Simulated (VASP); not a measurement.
# CaGaSi (P-6m2) in VASP: a series of runs

One crystal, CaGaSi, is run at these levels: PBE; tasks: single point.

All numbers are computed with VASP 6.6.1; they aren't measurements. Logs are shortened: lines on timing, memory, paths and dates and some standing lists are left out, and cuts for length are marked.

**1. The crystal as given**

The structure is hexagonal, space group P-6m2 (No. 187). Conventional cell: a = 4.149 Å, b = 4.149 Å, c = 4.365 Å, α = 90.00°, β = 90.00°, γ = 120.00°. Ca (site symmetry -6m2) has 6 Ga at 3.24 Å and 6 Si at 3.24 Å as nearest neighbours. Ga (site symmetry -6m2) is surrounded by 3 Si at 2.40 Å. Around Si (site symmetry -6m2) lie 3 Ga at 2.40 Å.

The cell comes from a database or a generator and needn't be the stable form of this composition.

**2. Single point, PBE**

Contents of INCAR:

```
ALGO = Fast ; EDIFF = 1E-6
ENCUT = 520 ; GGA = PE
ISIF = 2 ; ISMEAR = 0
LASPH = T ; LCHARG = F
LREAL = F ; LWAVE = F
NBANDS = 20 ; NELM = 100
PREC = Accurate ; SIGMA = 0.1
```

Contents of KPOINTS:

```
k-points
0
Gamma
  12 12 10
```

Contents of POSCAR:

```
CaGaSi
1.0
    4.1492695946      0.0000000000      0.0000000000
   -2.0746347973      3.5933728761      0.0000000000
    0.0000000000      0.0000000000      4.3647614024
Ca Ga Si
1 1 1
Direct
    0.6666666667      0.3333333333      0.0000000000
    0.0000000000      0.0000000000      0.5000000000
    0.3333333333      0.6666666667      0.5000000000
```

Potentials or basis: VASP PAW PBE potentials, release 64 (Ca_sv, Ga_d, Si).

Command:

```console
> cat potpaw_PBE.64/Ca_sv/POTCAR potpaw_PBE.64/Ga_d/POTCAR potpaw_PBE.64/Si/POTCAR > POTCAR
> mpirun -np 1 vasp_std > vasp.out
```

OUTCAR:

```text
EDIFF = 1E-6
   ENCUT = 520
   GGA = PE
   ISIF = 2
   ISMEAR = 0
   LASPH = T
   LREAL = F
   NELM = 100
   PREC = Accurate

 ion  position               nearest neighbor table
   1  0.667  0.333  0.000-
   2  0.000  0.000  0.500-   3 2.40   3 2.40   3 2.40
   3  0.333  0.667  0.500-   2 2.40   2 2.40   2 2.40

  LATTYP: Found a hexagonal cell.
 ALAT       =     4.1492695946
 C/A-ratio  =     1.0519348774

  Lattice vectors:

 A1 = (   4.1492695946,   0.0000000000,   0.0000000000)
 A2 = (  -2.0746347973,   3.5933728761,   0.0000000000)
 A3 = (   0.0000000000,   0.0000000000,   4.3647614024)

Analysis of symmetry for initial positions (statically):
=====================================================================
 Subroutine PRICEL returns:
 Original cell was already a primitive cell.

 Routine SETGRP: Setting up the symmetry group for a
 hexagonal supercell.

 Subroutine GETGRP returns: Found 12 space group operations
 (whereof 12 operations were pure point group operations)
 out of a pool of 24 trial point group operations.

The static configuration has the point symmetry D_3h.

Analysis of symmetry for dynamics (positions and initial velocities):
=====================================================================
 Subroutine PRICEL returns:
 Original cell was already a primitive cell.

 Routine SETGRP: Setting up the symmetry group for a
 hexagonal supercell.

 Subroutine GETGRP returns: Found 12 space group operations
 (whereof 12 operations were pure point group operations)
 out of a pool of 24 trial point group operations.

The dynamic configuration has the point symmetry D_3h.

 Subroutine INISYM returns: Found 12 space group operations
 (whereof 12 operations are pure point group operations),
 and found     1 'primitive' translations

----------------------------------------------------------------------------------------

                                     Primitive cell

  volume of cell :      65.0780

  direct lattice vectors                    reciprocal lattice vectors
     4.149269595  0.000000000  0.000000000     0.241006273  0.139145036  0.000000000
    -2.074634797  3.593372876  0.000000000     0.000000000  0.278290073  0.000000000
     0.000000000  0.000000000  4.364761402     0.000000000  0.000000000  0.229107598

  length of vectors
     4.149269595  4.149269595  4.364761402     0.278290073  0.278290073  0.229107598
[... 76 lines left out ...]
   ICHARG =      2    charge: 1-file 2-atom 10-const
   ISPIN  =      1    spin polarized calculation?
   LNONCOLLINEAR =      F non collinear calculations
   LSORBIT =      F    spin-orbit coupling
   LASPH  =      T    aspherical Exc in radial PAW
   ENCUT  =  520.0 eV  38.22 Ry    6.18 a.u.   7.71  7.71  8.12*2*pi/ulx,y,z
   NELM   =    100;   NELMIN=  2; NELMDL= -5     # of ELM steps
   EDIFF  = 0.1E-05   stopping-criterion for ELM
   LREAL  =      F    real-space projection
   EDIFFG = 0.1E-04   stopping-criterion for IOM
   NSW    =      0    number of steps for IOM
   IBRION =     -1    ionic relax: 0-MD 1-quasi-New 2-CG
   NFREE  =      0    steps in history (QN), initial steepest desc. (CG)
   ISIF   =      2    stress and relaxation
   ISYM   =      2    0-nonsym 1-usesym 2-fastsym
   POTIM  = 0.5000    time-step for ionic-motion
   TEBEG  =    0.0;   TEEND  =   0.0 temperature during run
   PSTRESS=    0.0 pullay stress
   NELECT =      27.0000    total number of electrons
   NUPDOWN=      -1.0000    fix difference up-down
   EMIN   =  10.00;   EMAX   =-10.00  energy-range for DOS
   EFERMI =   0.00;   METHOD = LEGACY
   ISMEAR =     0;   SIGMA  =   0.10  broadening in eV -4-tet -1-fermi 0-gaus
   EFERMI_NEDOS =   21; number of points for ismear=-14 and -15
   IALGO  =     68    algorithm
   IMIX   =      4    mixing-type and parameters
     AMIX     =   0.40;   BMIX     =  1.00
     AMIX_MAG =   1.60;   BMIX_MAG =  1.00
  volume/ion in A,a.u.               =      21.69       146.39
  Fermi-wavevector in a.u.,A,eV,Ry     =   1.221006  2.307368 20.284336  1.490857
  Thomas-Fermi vector in A             =   2.356204
   LORBIT       =      0    0 simple, 1 ext, 2 COOP (PROOUT), +10 PAW based schemes
   GGA     = PE    functional components
   LHFCALC =     F    Hartree Fock is set to
   AEXX    =    0.0000 exact exchange contribution
   IVDW    =     0    specifies the selected vdW correction
   LEPSILON=     F    determine dielectric tensor
   LRPA    =     F    only Hartree local field effects (RPA)
 non-spin polarized calculation
 RMM-DIIS sequential band-by-band and
 Gauss-broadening in eV      SIGMA  =   0.10
  energy-cutoff  :      520.00
  volume of cell :       65.08
 maximum number of plane-waves:      1774
 NGX is ok and might be reduce to    32
   NGX = 15   NGY = 15   NGZ = 17

 number of electron      27.0000011 magnetization

 Free energy of the ion-electron system (eV)
  ---------------------------------------------------
  ext. energy  EPLUGINS =         0.00000000
  ---------------------------------------------------
  free energy    TOTEN  =       -11.58925338 eV

  energy without entropy =      -11.58337231  energy(sigma->0) =      -11.58631284

 E-fermi :   5.2370     XC(G=0):  -9.8449

 val. band max:        5.2352508297   @ k =   0.2500   0.0000   0.1000
 cond. band min:       5.2375525232   @ k =   0.3333   0.0833   0.1000
 fundamental gap:      0.0023016935
 Fermi energy:         5.2370452401

 k-point     1 :       0.0000    0.0000    0.0000
  band No.  band energies     occupation
      1     -35.8945      2.00000
      2     -16.9813      2.00000
      3     -16.8767      2.00000
      4     -16.8767      2.00000
      5      -9.9897      2.00000
      6      -9.9897      2.00000
[... 541 lines left out ...]
     19       9.2128      0.00000
     20      10.1979      0.00000

 [... further k-points ...]
[... 5 lines left out ...]
  --------------------------------------------------------------------------------------
  -------------------------------------------------------------------------------------
  Total        0.0363666      0.0363666      0.0469769      0.0000000      0.0000000      0.0000000
  in kB        0.8953213      0.8953213      1.1565388      0.0000000      0.0000000      0.0000000
  external PRESSURE =       0.9823938 kB  Pullay stress =       0.0000000 kB

 VOLUME and BASIS-vectors are now :
 -----------------------------------------------------------------------------
  energy-cutoff  :      520.00
  volume of cell :       65.08
      direct lattice vectors                 reciprocal lattice vectors
     4.149269595  0.000000000  0.000000000     0.241006273  0.139145036  0.000000000
    -2.074634797  3.593372876  0.000000000     0.000000000  0.278290073  0.000000000
     0.000000000  0.000000000  4.364761402     0.000000000  0.000000000  0.229107598

 POSITION                                       TOTAL-FORCE (eV/Angst)
 -----------------------------------------------------------------------------------
      2.07463      1.19779      0.00000         0.000000      0.000000      0.000000
      0.00000      0.00000      2.18238        -0.000000      0.000000      0.000000
     -0.00000      2.39558      2.18238         0.000000      0.000000      0.000000
 -----------------------------------------------------------------------------------
    total drift:                                0.000002     -0.000001      0.000000

  FREE ENERGIE OF THE ION-ELECTRON SYSTEM (eV)
  ---------------------------------------------------
  free  energy   TOTEN  =       -11.5892533762 eV

  energy  without entropy=      -11.5833723097  energy(sigma->0) =      -11.58631284
```

stdout:

```text
POSCAR found type information on POSCAR CaGaSi
 POSCAR found :  3 types and       3 ions
 scaLAPACK will be used
 LDA part: xc-table for (Slater+PW92), standard interpolation
 POSCAR, INCAR and KPOINTS ok, starting setup
 FFT: planning ... GRIDC
 FFT: planning ... GRID_SOFT
 FFT: planning ... GRID
 WAVECAR not read
 entering main loop
WARNING in EDDRMM: call to ZHEGV failed, returncode =   6  3     11
WARNING in EDDRMM: call to ZHEGV failed, returncode =   6  3     13
WARNING in EDDRMM: call to ZHEGV failed, returncode =   8  4     12
WARNING in EDDRMM: call to ZHEGV failed, returncode =   6  3     12
```

Wall time 79 s (1 thread of Intel Xeon 6975P-C (Granite Rapids), shared host); peak memory 0.29 GiB.

Results:

* Free energy: -11.5893 eV
* Pressure: 0.1 GPa
* Band gap on the k mesh: none (metal or under the smearing width)

**3. Single point, PBE (strain along c alone, the other axes held, atoms relaxed: -1.5 %)**

Contents of INCAR:

```
ALGO = Fast
EDIFF = 1E-6
ENCUT = 520
GGA = PE
ISIF = 2
ISMEAR = 0
LASPH = T
LCHARG = F
LREAL = F
LWAVE = F
NBANDS = 20
NELM = 100
PREC = Accurate
SIGMA = 0.1
```

KPOINTS is that of step 2.

Edit POSCAR of step 2 so:

```diff
@@ -4,3 +4,3 @@
    -2.0746347973      3.5933728761      0.0000000000
-    0.0000000000      0.0000000000      4.3647614024
+    0.0000000000      0.0000000000      4.2992899814
 Ca Ga Si
```

Potentials or basis: VASP PAW PBE potentials, release 64 (Ca_sv, Ga_d, Si).

Command:

```console
> cat potpaw_PBE.64/Ca_sv/POTCAR potpaw_PBE.64/Ga_d/POTCAR potpaw_PBE.64/Si/POTCAR > POTCAR
> mpirun -np 1 vasp_std > vasp.out
```

OUTCAR:

```text
EDIFF = 1E-6
   ENCUT = 520
   GGA = PE
   ISIF = 2
   ISMEAR = 0
   LASPH = T
   LREAL = F
   NELM = 100
   PREC = Accurate

 ion  position               nearest neighbor table
   1  0.667  0.333  0.000-
   2  0.000  0.000  0.500-   3 2.40   3 2.40   3 2.40
   3  0.333  0.667  0.500-   2 2.40   2 2.40   2 2.40

  LATTYP: Found a hexagonal cell.
 ALAT       =     4.1492695946
 C/A-ratio  =     1.0361558543

  Lattice vectors:

[... 195 lines left out ...]
      4     -16.7068      2.00000
      5      -9.8993      2.00000
      6      -9.8993      2.00000
[... 541 lines left out ...]
     19       9.4494      0.00000
     20      10.3713      0.00000

 [... further k-points ...]
[... 5 lines left out ...]
  --------------------------------------------------------------------------------------
  -------------------------------------------------------------------------------------
  Total        0.1574595      0.1574595      0.5634028      0.0000000      0.0000000      0.0000000
  in kB        3.9355798      3.9355798     14.0818236      0.0000000      0.0000000      0.0000000
  external PRESSURE =       7.3176610 kB  Pullay stress =       0.0000000 kB

 VOLUME and BASIS-vectors are now :
 -----------------------------------------------------------------------------
  energy-cutoff  :      520.00
  volume of cell :       64.10
      direct lattice vectors                 reciprocal lattice vectors
     4.149269595  0.000000000  0.000000000     0.241006273  0.139145036  0.000000000
    -2.074634797  3.593372876  0.000000000     0.000000000  0.278290073  0.000000000
     0.000000000  0.000000000  4.299289981     0.000000000  0.000000000  0.232596546

 POSITION                                       TOTAL-FORCE (eV/Angst)
 -----------------------------------------------------------------------------------
      2.07463      1.19779      0.00000         0.000000     -0.000000      0.000000
      0.00000      0.00000      2.14964         0.000000     -0.000000      0.000000
     -0.00000      2.39558      2.14964        -0.000000      0.000000      0.000000
 -----------------------------------------------------------------------------------
    total drift:                                0.000002     -0.000001      0.000000

  FREE ENERGIE OF THE ION-ELECTRON SYSTEM (eV)
  ---------------------------------------------------
  free  energy   TOTEN  =       -11.5845550789 eV

  energy  without entropy=      -11.5786021779  energy(sigma->0) =      -11.58157863
```

Run time: 75 s. Hardware: 1 thread of Intel Xeon 6975P-C (Granite Rapids), shared host; peak memory 0.29 GiB.

Results:

| Quantity | Value |
| --- | --- |
| Free energy | -11.5846 eV |
| Pressure | 0.7 GPa |
| Band gap on the k mesh | none (metal or under the smearing width) |

**4. Single point, PBE (strain along c alone, the other axes held, atoms relaxed: +4.5 %)**

Contents of INCAR:

```
SYSTEM = CaGaSi
  PREC = Accurate
  ENCUT = 520
  EDIFF = 1E-6
  ISMEAR = 0
  SIGMA = 0.1
  LREAL = .False.
  LASPH = .True.
  NELM = 100
  ALGO = Fast
  ISIF = 2
  LWAVE = .False.
  LCHARG = .False.
  GGA = PE
  NBANDS = 20
```

Contents of KPOINTS:

```
regular mesh
0
Gamma
  12 12 10
  0 0 0
```

Edit POSCAR of step 3 so:

```diff
@@ -4,3 +4,3 @@
    -2.0746347973      3.5933728761      0.0000000000
-    0.0000000000      0.0000000000      4.2992899814
+    0.0000000000      0.0000000000      4.5611756655
 Ca Ga Si
```

Command:

```console
> cat potpaw_PBE.64/Ca_sv/POTCAR potpaw_PBE.64/Ga_d/POTCAR potpaw_PBE.64/Si/POTCAR > POTCAR
> mpirun -np 1 vasp_std > vasp.out
```

It took 1.7 min on 1 thread of Intel Xeon 6975P-C (Granite Rapids), shared host; peak memory 0.31 GiB.

The run converged. Its results:

```yaml
Free_energy: -11.5623 eV
Pressure: -1.5 GPa
Band_gap_on_the_k_mesh: none (metal or under the smearing width)
```

Stress tensor (GPa, compression positive):
```
-0.72  0.00  0.00
 0.00 -0.72  0.00
 0.00  0.00 -2.96
```

Levels at points of the mesh, in eV from the Fermi level:
```tsv
k point	band 11	band 12	band 13	band 14	band 15	band 16	band 17	band 18
(0.00, 0.00, 0.00)	-2.22	-1.36	-1.36	-0.16	0.23	2.51	2.51	3.36
(0.50, 0.00, 0.00)	-7.16	-2.58	-1.42	-0.65	1.37	2.50	2.76	3.15
(0.00, 0.00, 0.50)	-4.74	-0.91	-0.91	0.73	1.19	1.19	2.36	2.36
(0.50, 0.00, 0.50)	-6.70	-2.78	-2.42	-1.53	0.58	3.18	4.13	4.25
```

**5. Summary**

| cell | gap on the mesh (eV) | pressure (GPa) |
| --- | --- | --- |
| as given | none | 0.1 |
| strain along c alone, the other axes held, atoms relaxed: -1.5 % | none | 0.7 |
| strain along c alone, the other axes held, atoms relaxed: +4.5 % | none | -1.5 |

Alike in all rows: task single point; level PBE; potentials or basis VASP PAW PBE potentials, release 64 (Ca_sv, Ga_d, Si); no spin polarisation; k mesh 12 × 12 × 10; cutoff (eV) 520; smearing gaussian 0.1 eV.

Total energies depend on the potentials used, so only differences within one code and one set of settings carry meaning.
